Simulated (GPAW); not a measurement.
# InTe (Fm-3m) in GPAW: convergence with k mesh

Aim: find how far k mesh must go before the results for InTe settle, at AM05+D4. This setting moves, with any that are tied to it; all else stays.

All numbers are computed with GPAW 26.7.0; they aren't measurements. Logs are shortened: lines on timing, memory, paths and dates and some standing lists are left out, and cuts for length are marked. The log counts tension as positive stress, the text compression.

## 1. The structure

Symmetry: Fm-3m, No. 225, cubic system. Conventional cell: a = 6.160 Å, b = 6.160 Å, c = 6.160 Å, α = 90.00°, β = 90.00°, γ = 90.00°. Around Te (site symmetry m-3m) lie 6 In at 3.08 Å. In (site symmetry m-3m) is surrounded by 6 Te at 3.08 Å.

## 2. With k mesh 2 × 2 × 2

run.py

```python
import json
import numpy as np
from ase import Atoms
from ase.calculators.mixing import SumCalculator
from ase.constraints import FixSymmetry
from ase.io import read, write
from ase.optimize import BFGS
from dftd4.ase import DFTD4
from phonopy import Phonopy
from phonopy.structure.atoms import PhonopyAtoms
from gpaw import GPAW, PW, setup_paths

setup_paths.insert(0, '.')

atoms = read('InTe.xyz')

calc = GPAW(mode=PW(450),
            xc='AM05',
            kpts={'size': (2, 2, 2), 'gamma': True},
            occupations={'name': 'fermi-dirac', 'width': 0.05},
            nbands=18,
            convergence={'density': 1e-06, 'eigenstates': 1e-09},
            maxiter=150,
            txt='gpaw.txt')
atoms.calc = SumCalculator([calc, DFTD4(method='am05')])
atoms.set_constraint(FixSymmetry(atoms))
BFGS(atoms, trajectory='relax.traj', logfile='-').run(fmax=0.005, steps=40)
atoms.set_constraint()
energy = atoms.get_potential_energy()
forces = atoms.get_forces()
stress = atoms.get_stress()
calc.write('gs.gpw')
write('result.traj', atoms)
print('Cell:', atoms.cell.cellpar().round(4))
print(atoms.get_scaled_positions().round(5))

def force_constants(scale):
    unit = PhonopyAtoms(symbols=atoms.get_chemical_symbols(), cell=atoms.cell[:] * scale**(1 / 3),
                        scaled_positions=atoms.get_scaled_positions())
    ph = Phonopy(unit, supercell_matrix=np.diag([1, 1, 1]), primitive_matrix=np.eye(3), symprec=1e-4)
    ph.generate_displacements(distance=0.02)
    forces = []
    for i, sc in enumerate(ph.supercells_with_displacements):
        a = Atoms(sc.symbols, cell=sc.cell, scaled_positions=sc.scaled_positions, pbc=True)
        c = GPAW(mode=PW(450),
                 xc='AM05',
                 kpts={'size': (2, 2, 2), 'gamma': True},
                 occupations={'name': 'fermi-dirac', 'width': 0.05},
                 nbands=18,
                 convergence={'density': 1e-06, 'eigenstates': 1e-09},
                 maxiter=150,
                 txt=f'disp-{scale:.3f}-{i:02d}.txt')
        a.calc = SumCalculator([c, DFTD4(method='am05')])
        f = a.get_forces()
        forces.append(f - f.mean(axis=0))
        print(f'displacement {i}: drift', f.mean(axis=0).round(5), flush=True)
    ph.forces = forces
    ph.produce_force_constants()
    ph.symmetrize_force_constants()
    return ph

qpoints = [[0.0, 0.0, 0.0]]
results = {}
for scale in [1.0]:
    ph = force_constants(scale)
    ph.run_qpoints(qpoints)
    nu = ph.qpoints.frequencies * 33.35641  # THz to cm^-1
    results[f'{scale:.3f}'] = nu.tolist()
    for qp, f in zip(qpoints, nu):
        print(scale, np.round(qp, 4), f.round(2))
json.dump(results, open('phonons.json', 'w'))
```

InTe.xyz

```xyz
2
Lattice="0.0000000000 3.0800000000 3.0800000000 3.0800000000 0.0000000000 3.0800000000 3.0800000000 3.0800000000 0.0000000000" Properties=species:S:1:pos:R:3 pbc="T T T"
Te     3.0800000000      3.0800000000      3.0800000000
In     0.0000000000      0.0000000000      0.0000000000
```

Potentials or basis: PAW data sets generated in the run's folder for this functional, pw.

Started as:

```sh
$ gpaw-setup -f AM05 In Te
$ OMP_NUM_THREADS=1 python run.py
```

Wall time 15 s (1 thread of Intel Xeon Platinum 8375C at 2.90GHz (Ice Lake), shared host); peak memory 0.2 GiB.

What came out:

* Free energy: -6.5871 eV
* Pressure after relaxing: 4.0 GPa
* Band gap on the k mesh: none (metal or under the smearing width)
* Highest phonon frequency at Γ: 0 cm⁻¹
* Most unstable mode: 84i cm⁻¹
* Dispersion energy per atom: -0.248 eV

## 3. With k mesh 3 × 3 × 3

Edit run.py of step 2 so:

```diff
@@ -18,3 +18,3 @@
             xc='AM05',
-            kpts={'size': (2, 2, 2), 'gamma': True},
+            kpts={'size': (3, 3, 3), 'gamma': True},
             occupations={'name': 'fermi-dirac', 'width': 0.05},
@@ -47,3 +47,3 @@
                  xc='AM05',
-                 kpts={'size': (2, 2, 2), 'gamma': True},
+                 kpts={'size': (3, 3, 3), 'gamma': True},
                  occupations={'name': 'fermi-dirac', 'width': 0.05},
```

InTe.xyz is that of step 2.

Potentials or basis: PAW data sets generated in the run's folder for this functional, pw.

Started as:

```sh
$ gpaw-setup -f AM05 In Te
$ OMP_NUM_THREADS=1 python run.py
```

Run time: 17 s. Hardware: 1 thread of Intel Xeon Platinum 8375C at 2.90GHz (Ice Lake), shared host; peak memory 0.21 GiB.

Results:

```
Free energy                   : -7.1345 eV
Pressure after relaxing       : -1.9 GPa
Band gap on the k mesh        : none (metal or under the smearing width)
Highest phonon frequency at Γ : 76 cm⁻¹
Dispersion energy per atom    : -0.248 eV
```

## 4. With k mesh 4 × 4 × 4

Edit run.py of step 3 so:

```diff
@@ -18,3 +18,3 @@
             xc='AM05',
-            kpts={'size': (3, 3, 3), 'gamma': True},
+            kpts={'size': (4, 4, 4), 'gamma': True},
             occupations={'name': 'fermi-dirac', 'width': 0.05},
@@ -47,3 +47,3 @@
                  xc='AM05',
-                 kpts={'size': (3, 3, 3), 'gamma': True},
+                 kpts={'size': (4, 4, 4), 'gamma': True},
                  occupations={'name': 'fermi-dirac', 'width': 0.05},
```

InTe.xyz is that of step 3.

Started as:

```sh
$ gpaw-setup -f AM05 In Te
$ OMP_NUM_THREADS=1 python run.py
```

Run time: 25 s. Hardware: 1 thread of Intel Xeon Platinum 8375C at 2.90GHz (Ice Lake), shared host; peak memory 0.22 GiB.

The run converged. Its results:

```yaml
Free_energy: -7.2870 eV
Pressure_after_relaxing: -2.7 GPa
Band_gap_on_the_k_mesh: none (metal or under the smearing width)
Highest_phonon_frequency_at_Γ: 85 cm⁻¹
Dispersion_energy_per_atom: -0.248 eV
```

## 5. With k mesh 5 × 5 × 5

Edit run.py of step 4 so:

```diff
@@ -18,3 +18,3 @@
             xc='AM05',
-            kpts={'size': (4, 4, 4), 'gamma': True},
+            kpts={'size': (5, 5, 5), 'gamma': True},
             occupations={'name': 'fermi-dirac', 'width': 0.05},
@@ -47,3 +47,3 @@
                  xc='AM05',
-                 kpts={'size': (4, 4, 4), 'gamma': True},
+                 kpts={'size': (5, 5, 5), 'gamma': True},
                  occupations={'name': 'fermi-dirac', 'width': 0.05},
```

InTe.xyz is that of step 4.

Started as:

```sh
$ gpaw-setup -f AM05 In Te
$ OMP_NUM_THREADS=1 python run.py
```

It took 33 s on 1 thread of Intel Xeon Platinum 8375C at 2.90GHz (Ice Lake), shared host; peak memory 0.2 GiB.

The run converged. Its results:

```
Free energy                   : -7.1493 eV
Pressure after relaxing       : -2.5 GPa
Band gap on the k mesh        : none (metal or under the smearing width)
Highest phonon frequency at Γ : 87 cm⁻¹
Dispersion energy per atom    : -0.248 eV
```

## 6. With k mesh 6 × 6 × 6

Edit run.py of step 5 so:

```diff
@@ -18,3 +18,3 @@
             xc='AM05',
-            kpts={'size': (5, 5, 5), 'gamma': True},
+            kpts={'size': (6, 6, 6), 'gamma': True},
             occupations={'name': 'fermi-dirac', 'width': 0.05},
@@ -47,3 +47,3 @@
                  xc='AM05',
-                 kpts={'size': (5, 5, 5), 'gamma': True},
+                 kpts={'size': (6, 6, 6), 'gamma': True},
                  occupations={'name': 'fermi-dirac', 'width': 0.05},
```

InTe.xyz is that of step 5.

Potentials or basis: PAW data sets generated in the run's folder for this functional, pw.

Started as:

```sh
$ gpaw-setup -f AM05 In Te
$ OMP_NUM_THREADS=1 python run.py
```

It took 48 s on 1 thread of Intel Xeon Platinum 8375C at 2.90GHz (Ice Lake), shared host; peak memory 0.26 GiB.

It converged, with:

```yaml
Free_energy: -7.1667 eV
Pressure_after_relaxing: -2.3 GPa
Band_gap_on_the_k_mesh: none (metal or under the smearing width)
Highest_phonon_frequency_at_Γ: 86 cm⁻¹
Dispersion_energy_per_atom: -0.248 eV
```

## 7. With k mesh 7 × 7 × 7

Edit run.py of step 6 so:

```diff
@@ -18,3 +18,3 @@
             xc='AM05',
-            kpts={'size': (6, 6, 6), 'gamma': True},
+            kpts={'size': (7, 7, 7), 'gamma': True},
             occupations={'name': 'fermi-dirac', 'width': 0.05},
@@ -47,3 +47,3 @@
                  xc='AM05',
-                 kpts={'size': (6, 6, 6), 'gamma': True},
+                 kpts={'size': (7, 7, 7), 'gamma': True},
                  occupations={'name': 'fermi-dirac', 'width': 0.05},
```

InTe.xyz is that of step 6.

Potentials or basis: PAW data sets generated in the run's folder for this functional, pw.

Started as:

```sh
$ gpaw-setup -f AM05 In Te
$ OMP_NUM_THREADS=1 python run.py
```

gpaw.txt:

```text
__  _  _
 | _ |_)|_||  |
 |__||  | ||/\| - 26.7.0

Input parameters:
  mode=PW(ecut=450.00000000000006),
  convergence={'density': 1e-06, 'eigenstates': 1e-09},
  kpts=MonkhorstPack(size=(7, 7, 7), gamma=True),
  maxiter=150,
  nbands=18,
  occupations=Occupations(name='fermi-dirac', width=0.05),
  xc=XC(name='AM05')

Diagonalizing LCAO Hamiltonian
Converting LCAO to pw mode

                Te

       In

Atoms  # Å, Bohr magnetons
|   | symbol |        x |        y |        z |    initial magnetic moments |
|---|--------|----------|----------|----------|-----------------------------|
| 0 |     Te | 3.080000 | 3.080000 | 3.080000 | ( 0.0000,  0.0000,  0.0000) |
| 1 |     In | 0.000000 | 0.000000 | 0.000000 | ( 0.0000,  0.0000,  0.0000) |

Unit cell  # Å
| periodic |        x |        y |        z |  lengths |    angles |
|----------|----------|----------|----------|----------|-----------|
|      yes | 0.000000 | 3.080000 | 3.080000 | 4.355778 | 60.000000 |
|      yes | 3.080000 | 0.000000 | 3.080000 | 4.355778 | 60.000000 |
|      yes | 3.080000 | 3.080000 | 0.000000 | 4.355778 | 60.000000 |

Number of symmetries: 48
Symmetry operations  # r_c * U_cc + t_c -> r_c
|    | kind |            matrix            |
|----|------|------------------------------|
|  0 |  σ   |  1, 0, 0,  1, 0,-1,  1,-1, 0 |
|  1 |  C2  |  1, 0, 0,  1,-1, 0,  1, 0,-1 |
|  2 |  E   |  1, 0, 0,  0, 1, 0,  0, 0, 1 |
|  3 |  σ   |  1, 0, 0,  0, 0, 1,  0, 1, 0 |
|  4 |  C4  |  1, 0,-1,  1, 0, 0,  1,-1, 0 |
|  5 |  S6  |  1, 0,-1,  1,-1, 0,  1, 0, 0 |
|  6 |  σ   |  1, 0,-1,  0, 1,-1,  0, 0,-1 |
|  7 |  C3  |  1, 0,-1,  0, 0,-1,  0, 1,-1 |
|  8 |  S6  |  1,-1, 0,  1, 0, 0,  1, 0,-1 |
|  9 |  C4  |  1,-1, 0,  1, 0,-1,  1, 0, 0 |
| 10 |  C3  |  1,-1, 0,  0,-1, 1,  0,-1, 0 |
| 11 |  σ   |  1,-1, 0,  0,-1, 0,  0,-1, 1 |
| 12 |  σ   |  0, 1, 0,  1, 0, 0,  0, 0, 1 |
| 13 |  C4  |  0, 1, 0,  0, 1,-1, -1, 1, 0 |
| 14 |  C3  |  0, 1, 0,  0, 0, 1,  1, 0, 0 |
| 15 |  S6  |  0, 1, 0, -1, 1, 0,  0, 1,-1 |
| 16 |  C2  |  0, 1,-1,  1, 0,-1,  0, 0,-1 |
| 17 |  σ   |  0, 1,-1,  0, 1, 0, -1, 1, 0 |
| 18 |  S4  |  0, 1,-1,  0, 0,-1,  1, 0,-1 |
| 19 |  C4  |  0, 1,-1, -1, 1, 0,  0, 1, 0 |
| 20 |  C3  |  0, 0, 1,  1, 0, 0,  0, 1, 0 |
| 21 |  σ   |  0, 0, 1,  0, 1, 0,  1, 0, 0 |
| 22 |  S6  |  0, 0, 1,  0,-1, 1, -1, 0, 1 |
| 23 |  C4  |  0, 0, 1, -1, 0, 1,  0,-1, 1 |
| 24 |  S4  |  0, 0,-1,  1, 0,-1,  0, 1,-1 |
| 25 |  C3  |  0, 0,-1,  0, 1,-1,  1, 0,-1 |
| 26 |  C2  |  0, 0,-1,  0,-1, 0, -1, 0, 0 |
| 27 |  S6  |  0, 0,-1, -1, 0, 0,  0,-1, 0 |
| 28 |  S4  |  0,-1, 1,  1,-1, 0,  0,-1, 0 |
| 29 |  C4  |  0,-1, 1,  0, 0, 1, -1, 0, 1 |
| 30 |  C2  |  0,-1, 1,  0,-1, 0,  1,-1, 0 |
| 31 |  σ   |  0,-1, 1, -1, 0, 1,  0, 0, 1 |
| 32 |  C3  |  0,-1, 0,  1,-1, 0,  0,-1, 1 |
| 33 |  S6  |  0,-1, 0,  0, 0,-1, -1, 0, 0 |
| 34 |  S4  |  0,-1, 0,  0,-1, 1,  1,-1, 0 |
| 35 |  C2  |  0,-1, 0, -1, 0, 0,  0, 0,-1 |
| 36 |  C2  | -1, 1, 0,  0, 1, 0,  0, 1,-1 |
| 37 |  S6  | -1, 1, 0,  0, 1,-1,  0, 1, 0 |
| 38 |  S4  | -1, 1, 0, -1, 0, 1, -1, 0, 0 |
| 39 |  C3  | -1, 1, 0, -1, 0, 0, -1, 0, 1 |
| 40 |  S6  | -1, 0, 1,  0, 0, 1,  0,-1, 1 |
| 41 |  C2  | -1, 0, 1,  0,-1, 1,  0, 0, 1 |
| 42 |  C3  | -1, 0, 1, -1, 1, 0, -1, 0, 0 |
| 43 |  S4  | -1, 0, 1, -1, 0, 0, -1, 1, 0 |
| 44 |  C2  | -1, 0, 0,  0, 0,-1,  0,-1, 0 |
| 45 |  i   | -1, 0, 0,  0,-1, 0,  0, 0,-1 |
| 46 |  σ   | -1, 0, 0, -1, 1, 0, -1, 0, 1 |
| 47 |  C2  | -1, 0, 0, -1, 0, 1, -1, 1, 0 |

BZ-sampling:
  Number of BZ points: 343
  Number of IBZ points: 20

  Monkhorst-Pack size: [7, 7, 7]
  Monkhorst-Pack shift: [0, 0, 0]

K-points  # in reciprocal-cell coordinates
|     |                                coordinates |     weight |
|-----|--------------------------------------------|------------|
|   0 | (  0.00000000,   0.00000000,   0.00000000) | 0.00291545 |
|   1 | (  0.14285714,   0.14285714,   0.00000000) | 0.01749271 |
|   2 | (  0.14285714,   0.14285714,   0.14285714) | 0.02332362 |
|   3 | (  0.28571429,   0.14285714,   0.14285714) | 0.03498542 |
|   4 | (  0.28571429,   0.28571429,   0.00000000) | 0.01749271 |
|   5 | (  0.28571429,   0.28571429,   0.14285714) | 0.06997085 |
|   6 | (  0.28571429,   0.28571429,   0.28571429) | 0.02332362 |
|   7 | (  0.42857143,  -0.28571429,  -0.28571429) | 0.03498542 |
|   8 | (  0.42857143,   0.28571429,  -0.42857143) | 0.13994169 |
|   9 | (  0.42857143,   0.28571429,  -0.28571429) | 0.06997085 |
| ... |                                            |            |
|  19 | (  0.42857143,   0.42857143,   0.42857143) | 0.02332362 |

Plane wave coefficients: 1283
Cutoff: 450.00000000000006 eV

Spin-components: 1 (collinear spins)
Bands:           18
Projectors:      11
Spin-degeneracy: 2
Datatype:        complex128

Parallelization:
  kpt:    1
  domain: 1
  band:   1

Density:
  Valence electrons: 19.0
  Components: 1
  Grid points: [24 24 24]
  Charge: 0.0  # |e|

Potential:
  Grid points: [24 24 24]

species:
  Te:
    name:    Tellurium
    Z:       52.0
    valence: 6
    core:    46
    charge:  0.0  # [|e|]
    compensation charges:
      type: gauss
      rc: 0.36  # [Å]
      lmax: 2
    cutoffs:
      filter: 2.09  # [Å]
      core: 3.17  # [Å]
    projectors
    | kind |    occ | energy [eV] | rcut [Å] |
    |------|--------|-------------|----------|
    |   5s |  2.000 |     -15.096 |    1.180 |
    |   5p |  4.000 |      -5.924 |    1.196 |
    |    s |        |      12.115 |    1.180 |
    |    p |        |      21.287 |    1.196 |
    |    d |        |       0.000 |    1.238 |

    Using partial waves for Te as LCAO basis

  In:
    name:    Indium
    Z:       49.0
    valence: 13
    core:    36
    charge:  0.0  # [|e|]
    compensation charges:
      type: gauss
      rc: 0.36  # [Å]
      lmax: 2
    cutoffs:
      filter: 2.09  # [Å]
      core: 2.48  # [Å]
    projectors
    | kind |    occ | energy [eV] | rcut [Å] |
    |------|--------|-------------|----------|
    |   5s |  2.000 |      -8.203 |    1.185 |
    |   5p |  1.000 |      -2.475 |    1.244 |
    |   4d | 10.000 |     -18.606 |    1.148 |
    |    s |        |      19.008 |    1.185 |
    |    p |        |      24.736 |    1.244 |
    |    d |        |       8.606 |    1.148 |

    Using partial waves for In as LCAO basis

Reference energy: -344484.435072  # eV

eigensolver:
  PPCG
  Converge bands: occupied
  niter=2

density mixing:
  MSR1-Mixer
  Pratt-step length: 0.05
  Maximum mixing coefficient: 0.75
  Old densities: 10
  SVD Regularization: 0.005
  Good broyden scale: 1.0
  Trust region scale: 1.0
  Backstep threshold: 4.0
  History deletion threshold: 6.0
  Fourier metric: weight=20.0, sigma=0.015

occupation numbers:
  Fermi-Dirac:
    width: 0.0500  # eV

poisson solver:
  ecut: 3600.0000000000005  # eV

xc functional:
  name: AM05 with 2 nearest neighbor stencil

convergence criteria:
- Maximum integral of absolute [dens]ity change: 1e-06 electrons / valence electron
- Maximum integral of absolute [eigenst]ate change: 1e-09 eV^2 / valence electron
- Maximum [total energy] change in last 3 cyles: 0.0005 eV / valence electron
maximum number of iterations: 150

SCF iterations
|iter     | |      energy | eigst |  dens |
|---------|-|-------------|-------|-------|
|iter:   1| |   -6.718931 | -0.51 |       |
|iter:   2| |   -6.711616 | -2.48 | -1.47 |
|iter:   3| |   -6.672585 | -2.52 | -1.50 |
|iter:   4| |   -6.672930 | -3.75 | -2.09 |
|iter:   5| |   -6.673078c| -4.90 | -2.67 |
|iter:   6| |   -6.673097c| -6.04 | -3.25 |
|iter:   7| |   -6.673098c| -7.60 | -4.24 |
|iter:   8| |   -6.673098c| -8.68 | -4.68 |
|iter:   9| |   -6.673098c| -9.68c| -5.75 |
|iter:  10| |   -6.673098c| -9.69c| -6.19c|

Converged in 10 steps
Energy contributions relative to reference atoms: (reference = -344484.435072)

Energy contributions:
  Kinetic:          20.340206
  Coulomb:         -19.109523
  Zero:              0.343197
  External:          0.000000
  Xc:               -8.240863
  Entropy:          -0.012230
  Spinorbit:         0.000000
  ----------------------------
  Free energy:      -6.679213
  Extrapolated:     -6.673098

dipole moment: (-20.798437, -20.798437, -20.798437)  # |e|*Ang

Fermi level: 6.579
Eigenvalues  # (at kpt = [0.000, 0.000, 0.000])
| band index |      eig [eV] | occ [0-2] |
|------------|---------------|-----------|
|          0 |        -7.994 |     2.000 |
|        ... |               |           |
|          2 |        -7.970 |     2.000 |
|          3 |        -7.970 |     2.000 |
|          4 |        -7.970 |     2.000 |
|          5 |        -6.053 |     2.000 |
|          6 |         4.330 |     2.000 |
|          7 |         4.939 |     2.000 |
[... 8 lines left out ...]
|         16 |        13.769 |     0.000 |
|         17 |        14.698 |     0.000 |

No gap
No difference between direct/indirect transitions

Forces  # eV/Ang
|        x |        y |       z |
|----------|----------|---------|
| -0.00000 |  0.00000 | 0.00000 |  # Te   0
|  0.00000 | -0.00000 | 0.00000 |  # In   1

Stress tensor  # eV/Ang^3
|         x |         y |         z |
|-----------|-----------|-----------|
|  0.005147 | -0.000000 | -0.000000 |
| -0.000000 |  0.005147 | -0.000000 |
| -0.000000 | -0.000000 |  0.005147 |

# Writing to gs.gpw (mode='')
```

Run time: 61 s. Hardware: 1 thread of Intel Xeon Platinum 8375C at 2.90GHz (Ice Lake), shared host; peak memory 0.29 GiB.

What came out:

| Item | Value |
| --- | --- |
| Free energy | -7.1756 eV |
| Pressure after relaxing | -2.1 GPa |
| Band gap on the k mesh | none (metal or under the smearing width) |
| Highest phonon frequency at Γ | 85 cm⁻¹ |
| Dispersion energy per atom | -0.248 eV |

## 8. Result

| k mesh | energy less the tightest run, at zero smearing (meV/atom) | pressure (GPa) | highest phonon frequency (cm⁻¹) | SCF cycles | CPU time (s) | peak memory (GiB) |
| --- | --- | --- | --- | --- | --- | --- |
| 2 × 2 × 2 | 291.23 | 4.00 | 0 | 10 | 15 | 0.2 |
| 3 × 3 × 3 | 25.20 | -1.90 | 76 | 10 | 17 | 0.21 |
| 4 × 4 × 4 | -57.23 | -2.68 | 85 | 10 | 25 | 0.22 |
| 5 × 5 × 5 | 16.31 | -2.48 | 87 | 10 | 33 | 0.2 |
| 6 × 6 × 6 | 6.28 | -2.33 | 86 | 10 | 48 | 0.26 |
| 7 × 7 × 7 | 0.00 | -2.11 | 85 | 10 | 61 | 0.29 |

Against the tightest run, the highest phonon frequency stays within 2 cm⁻¹ from 6 × 6 × 6 on. Not settled before the last step: the energy (to 1 meV/atom), the pressure (to 0.1 GPa). Meshes of other sizes hit other points, so gaps and Fermi surfaces needn't settle smoothly. The tightest run that finished is the yardstick and may itself not be fully converged.

Caveats: the cutoff is short for stress and forces, so pressures can be off by a GPa or more; pairwise dispersion overbinds metals, which lowers pressure and volume.
